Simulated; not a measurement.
# A point defect in AlP

All numbers below come from DFT PBE, scalar-relativistic, plane waves, PAW. Settings: 420 eV cutoff, 2×2×2 k-mesh, shifted by half a step, Gaussian smearing of 0.01 eV, collinear spin.

Host crystal, relaxed:

```
CELL_PARAMETERS angstrom
0.00000 2.75367 2.75367
2.75367 0.00000 2.75367
2.75367 2.75367 0.00000
ATOMIC_POSITIONS crystal
Al 0.00000 0.00000 0.00000
P 0.75000 0.75000 0.75000
```

Supercell of 32 atoms, rows in host cell vectors: 1 -3 1; -3 1 1; 1 1 -3. Atoms relax at the host's cell, keeping the symmetry that the supercell leaves at the site. The cell is small, so energies carry finite-size errors of tenths of an eV. The host's Kohn–Sham gap is 1.63 eV. Atoms are taken from and returned to the elements' standard states. Charged cells are corrected for image charges with the computed static dielectric tensor (mean 10.4) and aligned with the host's potential at far atoms (alignment terms reach 0.12 eV; the program doubts the alignment in some charges, where it is up to 0.12 eV). No band-filling term is added, and the Fermi level counts from the host's valence band top.

The defect is a foreign atom on an Al site at (0.000, 0.000, 0.000) of the host cell.

| charge | E_f at the valence band top (eV) | over the neutral state (eV) | moment (μB) | largest move (Å) | atoms near the site |
| --- | --- | --- | --- | --- | --- |
| +1 | 2.36 | 0.06 | 4.00 | 0.07 | 4 P at 2.32 Å |
| 0 | 2.29 | 0.00 | 5.00 | 0.04 | 4 P at 2.35 Å |
| -1 | 3.32 | 1.03 | 4.00 | 0.04 | 4 P at 2.34 Å |

Among the charges computed the stable one is 0 at the valence band top, changing to -1 at 1.03 eV. In charge +1 the extra carrier would gain by moving to a band edge of the host, so it isn't bound in the gap. In charge +1, -1 the cell has partly filled bands: a level of the defect may be part filled, the carrier may sit in the host's bands, or levels may cross between the k points, so transitions that involve it are doubtful.

**Question.** Which element is it? Judge by the nearest distance in charge 0 and covalent radii.
A. Pb
B. Sc
C. Sr
D. Fe
E. P

**Answer.** D. The nearest neighbour is P at 2.35 Å, and the summed covalent radii with P are 2.39 Å for Fe, 2.14 Å for P, 2.53 Å for Pb, 2.77 Å for Sc, 3.02 Å for Sr, so Fe fits best. Bonds can miss such sums by a tenth of an ångström or more.

Run times: 7 of the runs behind this needed 1.9 to 60 s of wall time each (median 18 s), on 1 to 4 threads of Arm Neoverse V1 (where recorded). Of these: PBE single point, 3.9 s on 4 threads; PBE relaxation (3 runs), 56 to 60 s each on 4 threads. Launch command of the longest: `dft run input.yaml --threads 4 --pin off --max-ram 6144MiB --backend cpu --events-out ev --progress --plain --runs-dir out`. This isn't a like-for-like benchmark. Some machines were shared with other jobs. The program was a development build.
